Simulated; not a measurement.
# SrTl (P1): relaxation of the atoms with PBEsol

Aim: the relaxation of the atoms of SrTl with PBEsol.

Program: an electronic-structure code. These are calculated values, not measurements. Logs are shortened: lines on timing, memory, paths and dates and some standing lists are left out, and cuts for length are marked.

**1. The cell of the first run**

The typed cell holds 2 atoms: a = 4.032 Å, b = 4.032 Å, c = 4.032 Å, α = 90.00°, β = 90.00°, γ = 90.00°.

**2. Relaxation of the atoms, PBEsol (atoms moved at random, drawn with an rms of 0.1 Å)**

Contents of input.yaml:

```yaml
crystal:
  lattice:
    - [4.032, 0.0, 0.0]
    - [0.0, 4.032, 0.0]
    - [0.0, 0.0, 4.032]
  atoms:
    - { symbol: Tl, position: [0.497808, 0.509973, 0.500461] }
    - { symbol: Sr, position: [0.991454, 0.030245, 0.007072] }
kpoints:
  mp_grid: { grid: [7, 7, 7] }
scf:
  occupations: { method: methfessel_paxton, width: 0.2 }
hamiltonian:
  xc: pbesol
  pseudopotentials: { kind: all_electron, lapw: { basis_error: 0.001 } }
output:
  forces: true
  stress: true
relax:
  f_tol: 0.005
  max_steps: 60
```

Potentials or basis: all-electron LAPW, scalar-relativistic.

Command:

```
dft run input.yaml --threads 1 --pin off --max-ram 3072MiB --backend cpu --events-out ev --progress --plain --runs-dir out
```

What it wrote:

```text
Warning: RAYON_NUM_THREADS=1 ignored (pool sized by the plan → 1); use --threads N
The last accepted step is kept in <dir> (removed where the run ends without a failure and the disk answers)
LAPW: plane waves up to 6.384 Å⁻¹, error target 1.0e-3 eV per atom; small_component_spin mean_spin; Sr in spheres of 1.557 Å, 26 of its electrons in bands, Dirac shells []; Tl in spheres of 1.755 Å, 35 of its electrons in bands, Dirac shells [] (how accurate: hamiltonian.pseudopotentials.lapw.basis_error, Limitations)
Engine: dft, aarch64-unknown-linux-gnu
Pseudopotentials: kind: all_electron
Pseudopotential: Tl, LAPW, valence charge 35, lapw/all_electron/scalar/gaussian/Tl, Koelling and Harmon's equation, gaussian nucleus
Pseudopotential: Sr, LAPW, valence charge 26, lapw/all_electron/scalar/gaussian/Sr, Koelling and Harmon's equation, gaussian nucleus
Functional definition: PBEsol
  exchange = pbesol_x
  correlation = pbesol_c
Crystal: 2 atoms, lattice volume = 65.548 Å³
Basis set: ecut = 155.25978673184966 eV, 257 PW (Γ), exchange–correlation at level 2
Bands: 37, of which v1, the nominal top of the filled ones, is band 31 counted from 1 (30 counted from 0)
Symmetry: 1 space group operations
Space group: P1 (ITA 1), of the structure as read, at distance tolerance 4.0e-5 Å
k-points: 172 of 343 (time reversal used)
Non-local potential: Tl, projectors of the file, none
Non-local potential: Sr, projectors of the file, none
Initial density: superposition of atomic densities (chi_scale 0.1, normalization cell, long waves kept (reshape's long-wave potential 0.00 eV rms))
Initial wavefunctions: plane waves of lowest kinetic energy (no species holds an atomic orbital)
Functional: x = pbesol(κ = 0.804, μ = 0.12345679012345678), c = pbesol(β = 0.046)
iter 1 solved again at ethr=5.69e-5 eV; its pass at ethr=1.00e-1 eV (dr2=3.47e-2 eV) is discarded
SCF iter   1: F=—  HF=-637095.916294 eV  |F-HF|=—  |Δ(HF+E_count)|=         —  Δρ=6.19e-3  dr2=3.47e-2  ethr=5.69e-5  ⟨swp⟩=3.0  Hψ=39639  notcnv=0
preconditioner: auto → Kerker (q_TF=auto, 2.696 Å⁻¹)  [metal: Δε(μ)=0.091 eV  Ē_g=14.773 eV  σ=0.200 eV  W_gap=0.35  n_scr=18 (ndim 8)  ℏωp=21.0 eV  f_vac=0.000  D(μ)=1.54/eV (n_scr^D=6)]
SCF iter   2: F=—  HF=-637095.852545 eV  |F-HF|=—  |Δ(HF+E_count)|=   6.37e-2  S|Δr|=    0.00e0  Δρ=5.26e-3  dr2=4.50e-2  ethr=5.68e-5  ⟨swp⟩=2.4  Hψ=19470  notcnv=0
SCF iter   3: F=—  HF=-637095.846054 eV  |F-HF|=—  |Δ(HF+E_count)|=   6.49e-3  S|Δr|=    0.00e0  Δρ=4.33e-3  dr2=3.15e-2  ethr=5.68e-5  ⟨swp⟩=2.0  Hψ=19387  notcnv=0
SCF iter   4: F=—  HF=-637095.845877 eV  |F-HF|=—  |Δ(HF+E_count)|=   1.77e-4  S|Δr|=    0.00e0  Δρ=2.27e-3  dr2=1.07e-2  ethr=5.17e-5  ⟨swp⟩=2.0  Hψ=17771  notcnv=0
iter 5 solved again at ethr=1.71e-6 eV; its pass at ethr=1.75e-5 eV (dr2=1.04e-3 eV) is discarded
SCF iter   5: F=—  HF=-637095.843066 eV  |F-HF|=—  |Δ(HF+E_count)|=   2.81e-3  S|Δr|=    0.00e0  Δρ=6.84e-4  dr2=1.04e-3  ethr=1.71e-6  ⟨swp⟩=2.0  Hψ=32388  notcnv=0
[... 13 lines left out ...]
SCF iter   3: F=—  HF=-637095.849757 eV  |F-HF|=—  |Δ(HF+E_count)|=   9.14e-4  S|Δr|=    0.00e0  Δρ=1.20e-4  dr2=1.38e-5  ethr=2.25e-8  ⟨swp⟩=2.2  Hψ=32455  notcnv=0
SCF iter   4: F=-637095.849760 eV  HF=-637095.849760 eV  |F-HF|=1.12e-7  |Δ(HF+E_count)|=   2.39e-6  S|Δr|=    0.00e0  Δρ=3.29e-5  dr2=5.27e-7  ethr=2.25e-8  ⟨swp⟩=2.0  Hψ=19383  notcnv=0
SCF 2 converged in 4 iterations: F = -637095.849760 eV  dr2 = 5.27e-7
relax step   2: F+E_penalty+E_count = -637095.84975977 eV  Δ(F+E_penalty+E_count) = -7.083e-3 eV  max|allowed force component| = 2.963e-2 eV/Å  Δτ_max = 0.0360 Å  (4 SCF iters, dr2 threshold 1.41e-6 eV, accepted)
SCF iter   1: F=—  HF=-637095.850100 eV  |F-HF|=—  |Δ(HF+E_count)|=         —  Δρ=2.39e-4  dr2=1.22e-4  ethr=1.96e-6  ⟨swp⟩=3.0  Hψ=21223  notcnv=0
preconditioner: auto → LDOS  [metal: Δε(μ)=0.096 eV  Ē_g=15.107 eV  σ=0.200 eV  W_gap=0.37  n_scr=18 (ndim 8)  ℏωp=21.0 eV  f_vac=0.017  D(μ)=1.58/eV (n_scr^D=6)  β→1.0]
SCF iter   2: F=—  HF=-637095.850094 eV  |F-HF|=—  |Δ(HF+E_count)|=   5.76e-6  S|Δr|=    0.00e0  Δρ=2.15e-4  dr2=5.80e-5  ethr=1.99e-7  ⟨swp⟩=2.7  Hψ=19619  notcnv=0
iter 3 solved again at ethr=2.26e-9 eV; its pass at ethr=9.51e-8 eV (dr2=1.38e-6 eV) is discarded
SCF iter   3: F=—  HF=-637095.850048 eV  |F-HF|=—  |Δ(HF+E_count)|=   4.64e-5  S|Δr|=    0.00e0  Δρ=3.46e-5  dr2=1.38e-6  ethr=2.26e-9  ⟨swp⟩=2.0  Hψ=32406  notcnv=0
SCF iter   4: F=-637095.850048 eV  HF=-637095.850048 eV  |F-HF|=6.05e-9  |Δ(HF+E_count)|=   5.34e-7  S|Δr|=    0.00e0  Δρ=8.92e-6  dr2=4.07e-8  ethr=2.26e-9  ⟨swp⟩=2.0  Hψ=19383  notcnv=0
SCF 3 converged in 4 iterations: F = -637095.850048 eV  dr2 = 4.07e-8
relax step   3: F+E_penalty+E_count = -637095.85004807 eV  Δ(F+E_penalty+E_count) = -2.883e-4 eV  max|allowed force component| = 7.730e-4 eV/Å  Δτ_max = 0.0086 Å  (4 SCF iters, dr2 threshold 5.49e-8 eV, accepted)
iter 1 solved again at ethr=6.27e-11 eV; its pass at ethr=1.00e-1 eV (dr2=3.82e-8 eV) is discarded
SCF iter   1: F=—  HF=-637095.850048 eV  |F-HF|=—  |Δ(HF+E_count)|=         —  Δρ=8.54e-6  dr2=3.81e-8  ethr=6.27e-11  ⟨swp⟩=3.0  Hψ=27672  notcnv=0
SCF iter   2: F=—  HF=-637095.850048 eV  |F-HF|=—  |Δ(HF+E_count)|=   5.22e-7  S|Δr|=    0.00e0  Δρ=3.18e-6  dr2=2.03e-8  ethr=6.24e-11  ⟨swp⟩=3.0  Hψ=20004  notcnv=0
SCF iter   3: F=-637095.850048 eV  HF=-637095.850048 eV  |F-HF|=1.63e-9  |Δ(HF+E_count)|=   1.51e-8  S|Δr|=    0.00e0  Δρ=1.96e-6  dr2=2.08e-9  ethr=3.33e-11  ⟨swp⟩=2.0  Hψ=19385  notcnv=0
SCF 4 converged in 3 iterations: F = -637095.850048 eV  dr2 = 2.08e-9
relax step   4: F+E_penalty+E_count = -637095.85004808 eV  Δ(F+E_penalty+E_count) = -9.313e-9 eV  max|allowed force component| = 7.816e-4 eV/Å  Δτ_max = 0.0000 Å  (3 SCF iters, accepted)
SCF converged after 3 iterations
Stability not checked: this state was not tested for a lower state beside it, because cold or Methfessel-Paxton smearing, or corrected tetrahedra, fill the levels in a way that the test cannot read (fill_not_monotonic; see scf.lower_state_search)
Free energy (F): -637095.850048 eV
Harris-Foulkes:  -637095.850048 eV  (|F-HF|=1.63e-9)
Internal energy: -637095.845636 eV  (E = F + TS)
E sigma→0 (E₀):  -637095.848945 eV
Entropy (-TS):   -0.004412 eV (-2.206 meV/atom)
Fermi energy:    11.859153 eV
--- Per-component energies (eV) ---
  E_band       = -4532.933704
  E_kinetic    = 721337.210796
  E_xc         = -13018.193421
  E_electrostatic = -1345414.863011  (all electrons and nuclei)
  E_smearing   = -0.004412  (= −TS)
  E_closure    = 0.000000  (closes the sum)
  E_atoms      = -637090.463039  (free atoms, spherical and without spin; not in F)
  Σ components = -637095.850048   (vs F -637095.850048, Δ=0.00e0)
  Basis errors (estimates in eV, not in F): energy 2.8e-4 per atom: plane waves 2.7e-4 (1.5e-4 summed), levels above the bands 1.9e-296, relativity 1.0e-8, radial functions 1.8e-5, core shells 3.4e-7; eigenvalues (radial functions only) 7.5e-7; not estimated: angular momenta, meshes, grids; target (lapw.basis_error) 1.0e-3; muffin-tin radii Sr 1.557 Å, Tl 1.755 Å
--- Forces (eV/Å), atoms counted from 1 ---
  atom   1  Tl    -0.00023761     0.00077407     0.00023534
  atom   2  Sr     0.00024232    -0.00078917    -0.00024012
  max |Σ_I F_I| component: 1.51e-5 eV/Å
--- Stress (GPa, compression-positive) ---
       -0.523660      -0.000001      -0.000000
       -0.000001      -0.523662       0.000000
       -0.000000       0.000000      -0.523661
  P = ⅓ Tr σ = -0.5237 GPa (-5.237 kbar)
--- Relaxed structure (4 steps of the walk, 4 accepted, 0 SCFs on fresh bases) ---
  F+E_penalty+E_count = -637095.85004808 eV   max|allowed force component| = 7.816e-4 eV/Å
  atoms:
    - { symbol: Tl, position: [0.49464761731057183, 0.5200549075474076, 0.5037500406420397] }
    - { symbol: Sr, position: [0.9946143826894278, 0.02016309245259239, 0.0037829593579602225] }
```

Run time: 3.3 min. Hardware: 1 thread of Arm Neoverse V2, shared host; peak memory 0.59 GiB.

What came out:

| Quantity | Value |
| --- | --- |
| Free energy | -637095.8500 eV |
| Energy gained by relaxing | 3.7 meV/atom |
| Ionic steps | 4 |
| Pressure after relaxing | -0.5 GPa |

The path:
| step | energy change (eV) | largest force (eV/Å) |
| --- | --- | --- |
| 1 | 0.0000 | 0.1650 |
| 2 | -0.0071 | 0.0325 |
| 3 | -0.0074 | 0.0009 |
| 4 | -0.0074 | 0.0009 |

Final structure:
```
Tl Sr
1.0
     4.03200    0.00000    0.00000
     0.00000    4.03200    0.00000
     0.00000    0.00000    4.03200
Tl Sr
1 1
Cartesian
  1.9944 2.0969 2.0311
  4.0103 0.0813 0.0153
```

Spin-orbit coupling is left out, which matters for the levels of Tl.
